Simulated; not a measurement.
**All-electron card of HgO2**

```yaml
crystal:
  lattice:
    - [2.23510, -2.72960, 0.00000]
    - [2.23510, 2.72960, 0.00000]
    - [-1.11375, 0.00000, 3.33831]
  atoms:
    - { symbol: Hg, position: [0.00000, 0.00000, 0.00000] }
    - { symbol: O, position: [0.47600, 0.47600, 0.28000] }
    - { symbol: O, position: [0.52400, 0.52400, 0.72000] }
```

Atoms are numbered in the order listed.

The geometry is COD entry 1541145, unchecked; take it as a test cell.

No spin–orbit coupling, which matters for the heavy atoms here.

Methods: DFT, PBE, all-electron LAPW, scalar-relativistic; DFT, PBE, PAW with the program's default frozen-core files, scalar-relativistic.

For LAPW: a Γ-centred 9×9×9 k mesh, Fermi–Dirac smearing of 0.01 eV, basis error target 1 meV/atom, no spin polarisation. PAW takes a cutoff of 420 eV at this cell. The runs share mesh, smearing and spin set-up. Values come from LAPW unless marked.

- Pressure at this cell: 106.5 kbar
- Band gap: 0.31 eV (so small a gap may close at points that the mesh and path miss)
- Stress xx, yy, zz (compression positive): 9.68, 2.73, 19.55 GPa
- Largest force: 0.02967 Ha/bohr on O2
- Smallest direct gap on the path: 1.16 eV
- Löwdin charges (with 0.16 e of the cell spilling out of the atomic basis, so their sizes and signs hang on that basis): Hg1 1.19, O2 -0.52 e
- Bader charges (from the PAW run): Hg1 +0.97, O2 -0.49 e
- Volume per atom: 91.6 bohr³

Timing: of two timed runs behind this (inputs of 3 atoms), the shorter needed 23 s of wall time and the longer 2.2 min, on one thread (processor not recorded). The program was a development build.
